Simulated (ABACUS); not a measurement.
Crystal: LaS.

```
La S
1.0
     0.00000    2.92700    2.92700
     2.92700    0.00000    2.92700
     2.92700    2.92700    0.00000
La S
1 1
Direct
  0.00000 0.00000 0.00000
  0.50000 0.50000 0.50000
```

```yaml
Program: ABACUS 3.10.1
Task: single point
Functional: PBE
Potentials_or_basis: PseudoDojo NC SR 0.4.1 PBE standard
Cutoff: 1510 eV
Density_cutoff: 6041 eV
Basis: DZP LCAO (the cutoffs set its grid)
k_mesh: 8 × 8 × 8
Occupations: fermi-dirac, width 0.05 eV
Spin: no spin polarisation
```

On this cell: pressure 2.2 GPa; largest force zero by symmetry; band gap on the k mesh none (metal or under the smearing width).

The same run follows on a disturbed copy (atoms moved at random, drawn with an rms of 0.05 Å):

```
La S
1.0
     0.00000    2.92700    2.92700
     2.92700    0.00000    2.92700
     2.92700    2.92700    0.00000
La S
1 1
Direct
  0.99622 0.01299 0.99032
  0.51666 0.49436 0.49167
```

Q: What changes?

A: The energy (extrapolated to zero smearing) moves by +11.4 meV/atom; pressure 2.4 GPa; largest force 0.556 eV/Å; band gap on the k mesh none (metal or under the smearing width).

Forces on the atoms (eV/Å):
```
La  -0.344  0.436  0.036
S    0.344 -0.436 -0.036
```

Stress tensor (GPa, compression positive):
```
 2.41  0.10  0.01
 0.10  2.54 -0.01
 0.01 -0.01  2.19
```

Caveats: the atomic orbitals were generated for these runs and aren't a published set; the basis of atomic orbitals isn't converged, which shifts pressures, moduli and gaps.

Cost: of two timed runs behind this (PBE single point; inputs of 2 atoms), the shorter took 6.7 s of wall time and the longer 11 s, on 4 MPI ranks of AMD EPYC 9B14 (Zen 4). Launch command: `OMP_NUM_THREADS=1 mpirun -np 4 abacus > log`. The hosts were shared with other jobs.
